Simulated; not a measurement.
## TeH6O6: ¹⁷O NMR of the central transition

Cell: a computed structure from the Materials Project (it need not be an observed phase).

Space group Fmm2 (No. 42); a = 7.7867, b = 8.9067, c = 7.4029 Å.

| site | Wyckoff | site symmetry | x | y | z |
| --- | --- | --- | --- | --- | --- |
| Te | 4a | mm2 | 0.5000 | 0.5000 | 0.9759 |
| H2 | 8c | m.. | 0.5000 | 0.2568 | 0.6154 |
| H3 | 8d | .m. | 0.3165 | 0.5000 | 0.6037 |
| H4 | 8d | .m. | 0.3907 | 0.5000 | 0.3422 |
| O8 | 4a | mm2 | 0.5000 | 0.5000 | 0.7269 |
| O9 | 8c | m.. | 0.5000 | 0.2174 | 0.4911 |
| O10 | 8d | .m. | 0.2521 | 0.5000 | 0.4861 |
| O11 | 4a | mm2 | 0.5000 | 0.5000 | 0.2618 |

One atom of each set is listed; the run and its k-mesh use a cell of 13 atoms with edges of 5.79, 5.37, 5.92 Å.

Computed with an electronic-structure code: DFT, r2SCAN, plane waves and PAW, scalar-relativistic, 500 eV cutoff, Γ-centred 5×5×5 k-points, Fermi–Dirac smearing 0.02 eV.

¹⁷O has I = 5/2 and Q = -25.58 mb (Pyykkö 2018); at 7.05 T its Larmor frequency is ν₀ = 40.7 MHz. Only the quadrupole interaction is simulated: positions count from each site's isotropic chemical shift, and shift anisotropy, dipolar and J coupling are left out.

**Question.** Give C_Q, η, the quadrupolar product P_Q = |C_Q|(1 + η²/3)^½, the second-order isotropic shift and the breadth of the pattern (static powder) for each O site.

**Answer.** 

```
site                                        first shell  C_Q (MHz)     η  P_Q (MHz)  δ_QIS (ppm)  breadth (kHz)
  O8                 1 Te at 1.84 Å; also 2 H at 1.70 Å      -8.88  0.22       8.95         -290           72.6
  O9          1 H at 0.99 Å, 1 Te at 1.94 Å, angle 114°       9.75  0.80       10.7         -417            126
 O10  1 H at 1.00 Å, 1 Te at 1.96 Å; also 1 H at 1.52 Å       9.33  0.66       9.99         -362            107
 O11                      2 H at 1.04 Å, 1 Te at 2.12 Å       10.1  0.03       10.1         -367           79.6
```

δ_QIS = −(ν_Q²/30ν₀²)[I(I+1) − 3/4](1 + η²/3) × 10⁶ ppm with ν_Q = 3|C_Q|/[2I(2I−1)]; it falls as 1/B₀² in ppm, and the breadth as 1/B₀ in kHz.

At O8 V_zz points along its bond to Te (within 1°). At O10 V_zz stands upright on the plane of its two bonds (within 1°). At O11 V_zz stands upright on the plane through its three neighbours (within 1°).

At this cell the principal stresses reach 6 GPa in size with r2SCAN, which can matter for small gradients. The largest force is 0.6 eV/Å, so the atoms aren't at the calculated equilibrium and relaxing them would move these values. Without spin–orbit coupling the gradients at and beside Te can be off by some per cent, at some sites by more.

Timing: the run behind this (13 atoms in its input) took 51 s of wall time on one thread of Arm Neoverse V1. Launch command: `dft run input.yaml --threads 1 --pin off --max-ram 2560MiB --backend cpu --events-out ev --progress --plain --runs-dir out`. The host was shared, so the time is rough. The program was a development build.
